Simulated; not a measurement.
TlF: moving F off its site

TlF, P4/nmm, a = 3.783 Å, c = 6.123 Å (as given, not relaxed at this level: -3.9 GPa, forces to 0.33 eV/Å). The structure is a COD entry; whether it is the stable form wasn't checked. The program: LDA, PAW, 420 eV, Γ-centred 6×6×4 mesh on 4 atoms, Gaussian smearing 0.05 eV; no spin polarisation.

```
Tl F
1.0
     3.78283    0.00000    0.00000
     0.00000    3.78283    0.00000
     0.00000    0.00000    6.12312
Tl F
2 2
Direct
  0.50000 0.00000 0.25390
  0.00000 0.50000 0.74610
  0.50000 0.00000 0.85740
  0.00000 0.50000 0.14260
```

All 2 F atoms of the cell move by x along the unit vector (0.707, 0.707, 0.000), with their periodic images; all else is held. y is the free energy of the cell over the start, F the force along the path summed over the moved atoms. Symmetry makes y even in x.

| x (Å) | y (meV) | F (eV/Å) |
| --- | --- | --- |
| -0.3000 | 7.12 | 0.17 |
| -0.1500 | -1.52 | -0.01 |
| 0.0000 | 0.00 | 0.00 |
| 0.0375 | -0.16 | 0.01 |
| 0.0750 | -0.58 | 0.01 |
| 0.1125 | -1.12 | 0.01 |
| 0.1875 | -1.44 | -0.01 |
| 0.2250 | ? | ? |
| 0.2625 | 2.22 | -0.10 |

**Question.** Fit y = c2 x² + c4 x⁴ to the energies of the other rows, give the force constant, and predict energy and force of the missing row.

**Answer.** Least squares on the rows shown. y = −117.7 x² + 2184 x⁴. The force constant is 2 c2 = -0.235 eV/Å² for the 2 atoms together, -0.118 each, negative: the site is a maximum along this line, for the cell as given, at -3.9 GPa (for all images moving together, not for a lone atom). The force −dy/dx at the missing row is -0.05 eV/Å (computed -0.05). At x = 0.2250 the fit asked for gives -0.36 meV. The run gave -0.39 meV, so the fit is 0.03 meV too high, within twice the rms miss on the fitted rows (0.02 meV).

Spin–orbit coupling is left out, which can shift energies with elements as heavy as these.

Cost: 9 of the runs behind this (LDA single point; inputs of 4 atoms) took 3.7 to 4.1 s of wall time each (median 4 s), on one thread of Arm Neoverse V2 (where recorded). Some hosts were shared, so the times are rough. The program was a development build.
